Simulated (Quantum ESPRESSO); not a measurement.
NiS in Quantum ESPRESSO: convergence with density cutoff

Input of the first run (density cutoff 180 Ry); the others differ in this setting and in those tied to it:

The input pw.in:

```
&CONTROL
  calculation = 'scf'
  prefix = 'pwscf'
  outdir = './tmp'
  pseudo_dir = './pseudo'
  tprnfor = .true.
  tstress = .true.
  disk_io = 'nowf'
/
&SYSTEM
  ibrav = 0
  nat = 4
  ntyp = 2
  ecutwfc = 45
  ecutrho = 180
  nbnd = 36
  occupations = 'smearing'
  smearing = 'mv'
  degauss = 0.00367493
  nspin = 2
  starting_magnetization(1) = 0.0556
  starting_magnetization(2) = 0
/
&ELECTRONS
  conv_thr = 8d-10
  electron_maxstep = 120
  mixing_beta = 0.3
/
ATOMIC_SPECIES
Ni    58.6934 ni_pbe_v1.4.uspp.F.UPF
S     32.0600 s_pbe_v1.4.uspp.F.UPF
CELL_PARAMETERS angstrom
   3.4250000000    0.0000000000    0.0000000000
  -1.7125000000    2.9661370080    0.0000000000
   0.0000000000    0.0000000000    5.3400000000
ATOMIC_POSITIONS crystal
Ni     0.0000000000    0.0000000000    0.5000000000
Ni     0.0000000000    0.0000000000    0.0000000000
S      0.6666666667    0.3333333333    0.7500000000
S      0.3333333333    0.6666666667    0.2500000000
K_POINTS automatic
9 9 5 0 0 0
```

Potentials or basis: GBRV 1.5 PBE.

The run is started by

```bash
$ OMP_NUM_THREADS=1 pw.x -in pw.in > pw.out
```

Hardware: 1 thread of Arm Neoverse V1, with other jobs on the host.

```tsv
density cutoff	energy less the tightest run, at zero smearing (meV/atom)	pressure (GPa)	SCF cycles	CPU time (s)	peak memory (GiB)
180 Ry	-0.09	-1.53	19	170	0.16
225 Ry	-0.13	-1.54	19	170	0.18
270 Ry	0.04	-1.57	19	180	0.21
315 Ry	-0.17	-1.53	19	180	0.23
360 Ry	0.05	-1.56	19	190	0.26
450 Ry	0.02	-1.54	19	190	0.32
540 Ry	0.07	-1.55	19	200	0.39
720 Ry	0.00	-1.55	19	230	0.54
```

Against the tightest run, the energy stays within 1 meV/atom from 180 Ry on; the pressure stays within 0.1 GPa from 180 Ry on. The tightest run that finished is the yardstick and may itself not be fully converged.

The version of Quantum ESPRESSO was 7.5.
